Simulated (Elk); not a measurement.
# Compton profiles of TiAl (P4/mmm)

```
Ti Al
1.0
     2.83730    0.00000    0.00000
     0.00000    2.83730    0.00000
     0.00000    0.00000    4.05910
Ti Al
1 1
Direct
  0.00000 0.00000 0.00000
  0.50000 0.50000 0.50000
```

Level of theory, where no other is named: PBEsol, all-electron APW+lo in Elk 11.2.3 with local patches, scalar-relativistic. k mesh 10×10×8, Fermi-Dirac smearing of 0.027 eV, RKmax 7.5. Cell and positions are as listed in the database, not relaxed.

The momentum density of the 21 electrons in bands (cores left out) is summed up to 8 bohr⁻¹ and integrated over planes: J(p) = ∬ ρ(p) d²p⊥, in electrons a cell per bohr⁻¹, impulse approximation, no correlation correction.

**Question.** What are the directional profiles (Cartesian directions)?

**Answer.** 

| p (bohr⁻¹) | J[x] | J[z] |
| --- | --- | --- |
| 0.00 | 8.232 | 8.215 |
| 0.25 | 7.480 | 7.451 |
| 0.50 | 6.325 | 6.327 |
| 0.75 | 4.940 | 5.185 |
| 1.00 | 3.506 | 3.549 |
| 1.25 | 2.855 | 2.643 |
| 1.50 | 2.211 | 2.229 |
| 1.75 | 1.767 | 1.825 |
| 2.00 | 1.400 | 1.371 |
| 2.25 | 1.134 | 1.093 |
| 2.50 | 0.920 | 0.925 |
| 2.75 | 0.722 | 0.698 |
| 3.00 | 0.577 | 0.555 |
| 3.25 | 0.456 | 0.483 |
| 3.50 | 0.387 | 0.382 |
| 3.75 | 0.315 | 0.306 |
| 4.00 | 0.265 | 0.268 |

**Question.** How many electrons have |p| along the first direction under 4 bohr⁻¹?

**Answer.** Twice the area under J[x] is 19.62 (the cutoff trims the planes, and the coarse grid in p adds an error of a per cent or so) of 21; the rest lies at higher momentum, in the tails that orthogonality to the cores and any tightly bound shells give, or beyond the cutoff.

Keep in mind: this read-out of Elk was held against a second program or published values on a few crystals only; momentum cutoff trims the tails of tight shells; anisotropy of a metal carries mesh noise.

Timing: the Elk run behind this (2 atoms in its input, one SCF iteration) took 81 s (wall time) on one thread of Arm Neoverse V1. Launch command: `OMP_NUM_THREADS=1 elk`. The host was shared with other jobs, which can slow a run.
